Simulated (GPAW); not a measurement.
Write an ASE script for GPAW 26.7.0 that does the following.

* Task: equation of state
* Functional: PBEsol
* Potentials or basis: PAW data sets generated in the run's folder for this functional
* Cutoff: 600 eV
* Basis: pw
* k mesh: 11 × 11 × 6
* Occupations: fermi-dirac, width 0.05 eV
* Spin: no spin polarisation
* Maxiter: 150
* Eos scales: [0.94, 0.96, 0.98, 1.0, 1.02, 1.04, 1.06]

The system is Zn.

```
CELL_PARAMETERS angstrom
2.67000 0.00000 0.00000
-1.33500 2.31229 0.00000
0.00000 0.00000 4.96600
ATOMIC_POSITIONS crystal
Zn 0.66667 0.33333 0.75000
Zn 0.33333 0.66667 0.25000
```

These files were run (other wordings do the same):

run.py

```python
from ase import Atoms
from ase.eos import EquationOfState
from ase.io import Trajectory
from ase.units import GPa
from gpaw import GPAW, PW, setup_paths

setup_paths.insert(0, '.')

atoms = Atoms(['Zn', 'Zn'],
              cell=[[2.67, 0.0, 0.0],
                    [-1.335, 2.3122878281, 0.0],
                    [0.0, 0.0, 4.966]],
              scaled_positions=[[0.6666666667, 0.3333333333, 0.75],
                                [0.3333333333, 0.6666666667, 0.25]],
              pbc=True)

traj = Trajectory('eos.traj', 'w')
volumes, energies = [], []
for x in [0.94, 0.96, 0.98, 1.0, 1.02, 1.04, 1.06]:
    a = atoms.copy()
    a.set_cell(atoms.cell * x**(1 / 3), scale_atoms=True)
    calc = GPAW(mode=PW(600),
                xc='PBEsol',
                kpts={'size': (11, 11, 6), 'gamma': True},
                occupations={'name': 'fermi-dirac', 'width': 0.05},
                nbands=21,
                convergence={'density': 1e-05, 'energy': 1e-05},
                maxiter=150,
                txt=f'eos-{x:.2f}.txt')
    a.calc = calc
    energies.append(a.get_potential_energy(force_consistent=True))
    volumes.append(a.get_volume())
    p = -a.get_stress()[:3].mean() / GPa
    calc.write(f'eos-{x:.2f}.gpw')
    traj.write(a)
    print(f'{x:.2f} {volumes[-1]:10.4f} A^3 {energies[-1]:14.6f} eV {p:9.3f} GPa', flush=True)

v0, e0, B = EquationOfState(volumes, energies, eos='birchmurnaghan').fit()
print(f'V0 = {v0:.4f} A^3, E0 = {e0:.6f} eV, B0 = {B / GPa:.2f} GPa')
```

Potentials or basis: PAW data sets generated in the run's folder for this functional, pw.

Run with:

```console
$ gpaw-setup -f PBEsol Zn
$ OMP_NUM_THREADS=1 python run.py
```

It gave:

| Item | Value |
| --- | --- |
| Equilibrium volume | 14.22 Å³/atom (rough: see the caveat) |
| Bulk modulus at fixed shape and positions | 93 GPa (rough) |

Caveat: the minimum lies near or beyond the end of the volumes run; the cell was scaled at fixed shape and fractional positions, which overstates the stiffness of a crystal with free parameters, most of all of layers and chains.

It took 3 min on 1 thread of Arm Neoverse V2, on a shared host, peak memory 0.35 GiB.
